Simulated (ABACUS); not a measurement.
ZnS:

```
Zn S
1.0
     0.00000    2.70200    2.70200
     2.70200    0.00000    2.70200
     2.70200    2.70200    0.00000
Zn S
1 1
Direct
  0.25000 0.25000 0.25000
  0.00000 0.00000 0.00000
```

Base run:

| Quantity | Value |
| --- | --- |
| Program | ABACUS 3.10.1 |
| Functional | rPW86PBE |
| Potentials or basis | SG15 ONCV 1.2 PBE |
| Cutoff | 1143 eV |
| Density cutoff | 4572 eV |
| Basis | plane waves |
| k mesh | 7 × 7 × 7 |
| Occupations | fermi-dirac, width 0.05 eV |
| Spin | no spin polarisation |

Its results: band gap on the k mesh 2.04 eV, direct.

After a change of settings the same cell gave: band gap on the k mesh 2.31 eV, direct. Which change was it?
A. functional from rPW86PBE to B86bPBE; potentials or basis from SG15 ONCV 1.2 PBE to PseudoDojo NC SR 0.4.1 PBE standard
B. functional from rPW86PBE to PW91; potentials or basis from SG15 ONCV 1.2 PBE to PseudoDojo NC SR 0.5 PBE standard
C. functional from rPW86PBE to RPBE; potentials or basis from SG15 ONCV 1.2 PBE to PseudoDojo NC SR 0.5 PBE stringent

C.

Caveats: an odd mesh through Γ misses points on the zone boundary, where band edges often lie.

Not every run made on this cell is shown here.

Wall times with 2 atoms in the input: B86bPBE band structure, 7.4 s; rPW86PBE band structure, 7.6 s; RPBE band structure, 11 s; PW91 band structure, 11 s. They ran on 4 MPI ranks of Intel Xeon 6975P-C (Granite Rapids) or Intel Xeon Platinum 8488C (Sapphire Rapids). Each time covers all that its run computed. The hosts were shared, so the times are rough.
